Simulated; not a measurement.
Fe2O3 (Hematite):

```
CELL_PARAMETERS angstrom
2.51900 1.45435 4.59067
-2.51900 1.45435 4.59067
0.00000 -2.90869 4.59067
ATOMIC_POSITIONS crystal
Fe 0.35530 0.35530 0.35530
Fe 0.14470 0.14470 0.14470
Fe 0.64470 0.64470 0.64470
Fe 0.85530 0.85530 0.85530
O 0.55590 0.25000 0.94410
O 0.25000 0.94410 0.55590
O 0.94410 0.55590 0.25000
O 0.44410 0.75000 0.05590
O 0.75000 0.05590 0.44410
O 0.05590 0.44410 0.75000
```

| Quantity | Value |
| --- | --- |
| Program | unnamed code |
| Task | relaxation of cell and atoms |
| Functional | PBE |
| Dispersion | D3(BJ) |
| Potentials or basis | built-in PAW |
| Cutoff | 420 eV (not typed: the program's choice for these potentials) |
| k mesh | 7 × 7 × 7 |
| Occupations | fermi-dirac, width 0.05 eV |
| Spin | collinear spin, ferromagnetic start |
| Starting moments | [3.0, 3.0, 3.0, 3.0, 0.0, 0.0, 0.0, 0.0, 0.0, 0.0] μB |

At the start: volume 10.09 Å³/atom.

Question: Where does the relaxation end?

Answer: It ends after 12 steps and the volume is 8.63 Å³/atom (-14.5 %); space group R-3c (No. 167, to 0.05 Å); moment 4.00 μB per cell.

The path:
```tsv
step	energy change (eV)	largest force (eV/Å)	volume (Å³)
1	0.0000	0.8694	100.91
2	-0.2686	0.7744	99.11
3	-0.7095	1.4806	88.24
4	-1.1525	0.4818	91.15
5	-1.3008	0.5548	85.41
6	-1.4117	0.0755	86.59
7	-1.4132	0.0215	86.47
8	-1.4129	0.0087	86.54
9	-1.4131	0.0003	86.50
10	-1.3761	0.0018	86.50
11	-1.3778	0.0002	86.29
12	-1.3765	0.0002	86.29
```

Final structure:
```yaml
crystal:
  lattice:
    - [2.37454, 1.37094, 4.41766]
    - [-2.37454, 1.37094, 4.41766]
    - [0.00000, -2.74188, 4.41766]
  atoms:
    - { symbol: Fe, position: [0.34547, 0.34547, 0.34547] }
    - { symbol: Fe, position: [0.15453, 0.15453, 0.15453] }
    - { symbol: Fe, position: [0.65453, 0.65453, 0.65453] }
    - { symbol: Fe, position: [0.84547, 0.84547, 0.84547] }
    - { symbol: O, position: [0.56373, 0.25000, 0.93627] }
    - { symbol: O, position: [0.25000, 0.93627, 0.56373] }
    - { symbol: O, position: [0.93627, 0.56373, 0.25000] }
    - { symbol: O, position: [0.43627, 0.75000, 0.06373] }
    - { symbol: O, position: [0.75000, 0.06373, 0.43627] }
    - { symbol: O, position: [0.06373, 0.43627, 0.75000] }
```

Caveat: the plane-wave basis is chosen anew once the cell has moved, so the energies of steps on either side of that aren't comparable; the pressure holds a Pulay correction of +1.0 GPa for the finite cutoff; only a ferromagnetic start was run, and an antiferromagnetic order may lie lower in energy; pairwise dispersion overbinds metals, which lowers pressure and volume.

The PBE+D3(BJ) cell relaxation behind this (10 atoms in its input) took 3.3 min of wall time on 4 threads of Arm Neoverse V1, with a peak memory of 0.81 GiB. The command was `dft run input.yaml --threads 4 --pin off --max-ram 11264MiB --backend cpu --events-out ev --progress --plain --runs-dir out`. The host was shared with other jobs. The program was a development build.
